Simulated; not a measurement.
**C: a faulty run and its cure**

The input below was meant for crystalline C, with LDA, plane waves and PAW.

```yaml
crystal:
  lattice:
    - [1.22804797, -2.12706182, 0.0]
    - [1.22804797, 2.12706182, 0.0]
    - [0.0, 0.0, 7.17326776]
  atoms:
    - { symbol: C, position: [0.08337946, 0.91662054, 0.7531376] }
    - { symbol: C, position: [0.58337946, 0.41662054, 0.2468624] }
    - { symbol: C, position: [0.91662054, 0.08337946, 0.2468624] }
    - { symbol: C, position: [0.41662054, 0.58337946, 0.7531376] }
basis:
  ecutwfc: 420
kpoints:
  mp_grid: { grid: [18, 18, 6] }
hamiltonian:
  xc: optb88
scf:
  occupations: { method: gaussian, width: 0.1 }
output:
  forces: true
  stress: true
  eigenvalues: true
```

Command:

```bash
dft run input.yaml --threads 1 --pin off --max-ram 2560MiB --backend cpu --events-out ev --progress --plain --runs-dir out
```

Output, shortened:

```text
Error: YAML parse error: error: line 16 column 7: hamiltonian.xc: unknown variant `optb88`, expected one of `lda`, `lda-pw`, `pw92`, `pbe`, `pbesol`, `rpbe`, `revpbe`, `blyp`, `pbe0`, `revpbe0`, `b3lyp`, `b3lyp5`, `hse06`, `wpbeh`, `hiss`, `lc_wpbe`, `cam_b3lyp`, `hf`, `r2scan`, `r2scanh`, `r2scan0`, `r2scan50`
  --> <input>:16:7
   |
14 |   mp_grid: { grid: [18, 18, 6] }
15 | hamiltonian:
16 |   xc: optb88
   |       ^ hamiltonian.xc: unknown variant `optb88`, expected one of `lda`, `lda-pw`, `pw92`, `pbe`, `pbesol`, `rpbe`, `revpbe`, `blyp`, `pbe0`, `revpbe0`, `b3lyp`, `b3lyp5`, `hse06`, `wpbeh`, `hiss`, `lc_wpbe`, `cam_b3lyp`, `hf`, `r2scan`, `r2scanh`, `r2scan0`, `r2scan50`
17 | scf:
18 |   occupations: { method: gaussian, width: 0.1 }
   |
```

Question: What is wrong, and how is it cured?

Answer: The fault is a functional's name that the program doesn't know. The name isn't in the program's list. The cure is a listed name.

The change to the input:

```diff
 hamiltonian:
-  xc: optb88
+  xc: lda
```

With the mended input the run converges and gives a pressure of -3.92 GPa, a largest force of 0.026 eV/Å, a gap on the mesh of 0.02 eV.

Time of the mended run: 24 s on 1 thread of AMD EPYC (Zen 3), on a shared host, peak memory 0.43 GiB.

This form isn't the element's structure at ambient conditions.